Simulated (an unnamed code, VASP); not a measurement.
Te2Mo: VASP beside the unnamed code

```xyz
6
Lattice="6.3616 0.0000 0.0000 0.0000 3.4804 0.0000 -0.0857 0.0000 36.1759" Properties=species:S:1:pos:R:3 pbc="T T T"
Te    2.6844    2.6103   19.5604
Te    3.5915    0.8701   16.6155
Te    5.8104    0.8701   20.1329
Te    0.4655    2.6103   16.0430
Mo    1.1110    0.8701   17.9963
Mo    5.1649    2.6103   18.1796
```

Alike in both runs: task relaxation of cell and atoms; functional PBE; k mesh 3 × 6 × 1; occupations fermi-dirac, width 0.05 eV; no spin polarisation.

|  | VASP | unnamed code |
| --- | --- | --- |
| version | VASP 6.6.1 | unnamed code |
| potentials or method | VASP PAW PBE potentials, release 54 (Te, Mo_sv) | unnamed-code PAW |
| plane-wave cutoff (eV) | 600 | 420 |
| valence electrons in the cell | 52 | 92 |

```csv
,VASP,unnamed code,unnamed code less VASP
"gap on the k mesh at the Fermi level, each at its own relaxed structure (eV)",none,none,-
relaxed volume (Å³/atom),133.77,133.02,-0.751
relaxed cell length with the largest relative difference (Å),36.394,36.172,-0.2220
energy change over the relaxation (meV/atom),-1,-1,+0.1
```

A gap of «none» marks a metal or a gap that the smearing closes. The two sets of potentials don't hold the same shells in valence.

Caveats: without dispersion, layers of such crystals drift apart on relaxing, which shifts levels and gaps; volumes and pressures include the vacuum; the plane-wave basis is chosen anew once the cell has moved, so the energies of steps on either side of that aren't comparable (unnamed code). The runs have no spin-orbit coupling, so splittings on Te are missing.

Time and hardware:

|  | VASP | unnamed code |
| --- | --- | --- |
| wall time | not given | 63 s |
| run on | 1 core | 2 threads |
| processor | Intel Xeon Platinum 8375C (Ice Lake) | Arm Neoverse V2 |
| launch command | `mpirun -np 1 vasp_std > vasp.out` | `dft run input.yaml --threads 2 --pin off --max-ram 5632MiB --backend cpu --events-out ev --progress --plain --runs-dir out` |

Each run was timed once on a shared host, so it is rough. The unnamed code's time covers its whole relaxation, of 6 steps. The unnamed code was a development build. These times show the scale of the cost.
